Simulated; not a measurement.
## SnSe in 5 trial structures

SnSe was placed in 5 structures, taken from a database of computed structures, borrowed from other compounds or built from prototypes, and relaxed with PBEsol and then r2SCAN+rVV10, symmetry kept. Energies are static, from a final single point; gaps are the least over its mesh and special points. Computed values for non-magnetic cells; some structures come from databases, others from prototypes and may be hypothetical.

```
                       start  ends in  volume (Å³/atom)  energy, r2SCAN+rVV10 (meV/atom)  gap, r2SCAN+rVV10 (eV)     shaken (PBEsol)
database cell Pnma (8 atoms)     Pnma             27.25                                0               unsettled   returns (8 atoms)
                    rocksalt    Fm-3m             26.60                               39                    0.61  returns (16 atoms)
                    wurtzite   P6_3mc             33.63                              214                    0.83       falls 157 meV
          HgF type (No. 139)   I4/mmm             28.44                               69                   metal        falls 52 meV
                  zincblende    F-43m             37.36                              394                   metal       falls 356 meV
```
Energies count from the lowest cell; the last column tells what a randomly displaced small cell does when relaxed without symmetry, which tests only the distortions that fit it.

Of the symmetric cells the lowest is the one started from database cell Pnma (8 atoms), which ends in Pnma (No. 62), 39 meV an atom below the next (rocksalt). PBEsol's relaxations put the cell from rocksalt lowest instead. With PBEsol some shaken cells land within 15 meV an atom of the lowest symmetric one. Other structures, not tried here, could lie lower.

The falls are PBEsol's, in meV an atom on the shaken cell's own mesh; a cell that falls isn't a minimum, and its place in the table may change once it distorts.

The cells in order of energy (the first three):
- database cell Pnma (8 atoms): Pnma, 27.25 Å³ an atom. Sn is surrounded by 3 Se at 2.75–2.77 Å; Se is surrounded by 3 Sn at 2.75–2.77 Å.
- rocksalt: Fm-3m, 26.60 Å³ an atom. Around Sn lie 6 Se at 2.99 Å; around Se lie 6 Sn at 2.99 Å.
- HgF type (No. 139): I4/mmm, 28.44 Å³ an atom. Sn is surrounded by 5 Se at 2.71–2.99 Å; Se is surrounded by 5 Sn at 2.71–2.99 Å.

The lowest symmetric cell:
```yaml
crystal:
  lattice:
    - [11.57156, 0.00000, 0.00000]
    - [0.00000, 4.12866, 0.00000]
    - [0.00000, 0.00000, 4.56233]
  atoms:
    - { symbol: Sn, position: [0.61879, 0.75000, 0.38729] }
    - { symbol: Sn, position: [0.88121, 0.25000, 0.88729] }
    - { symbol: Sn, position: [0.38121, 0.25000, 0.61271] }
    - { symbol: Sn, position: [0.11879, 0.75000, 0.11271] }
    - { symbol: Se, position: [0.14671, 0.25000, 0.51211] }
    - { symbol: Se, position: [0.64671, 0.25000, 0.98789] }
    - { symbol: Se, position: [0.35329, 0.75000, 0.01211] }
    - { symbol: Se, position: [0.85329, 0.75000, 0.48789] }
```

Spin-orbit coupling is left out, which matters wherever the heavy atoms make up the band edges.

Wall times: r2SCAN+rVV10 single point (5 runs, 2 to 8 atoms), 3.5 to 41 s each on 2 to 4 threads; PBEsol relaxation (10 runs, 2 to 16 atoms), 2.4 s to 11 min each on 2 to 4 threads, plus one NVIDIA H100 GPU for 3 of the runs; r2SCAN+rVV10 relaxation (5 runs, 2 to 8 atoms), 9.2 s to 2.7 min each on 2 to 4 threads. They ran on 2 to 4 threads of various AMD EPYC and Arm Neoverse processors, plus one NVIDIA H100 GPU for 3 of the runs. Launch command of the longest: `dft run input.yaml --threads 2 --pin off --max-ram 2211MiB --backend cpu --events-out ev --progress --plain --runs-dir out`. This isn't a like-for-like benchmark. The hosts were shared, and the program was a development build.
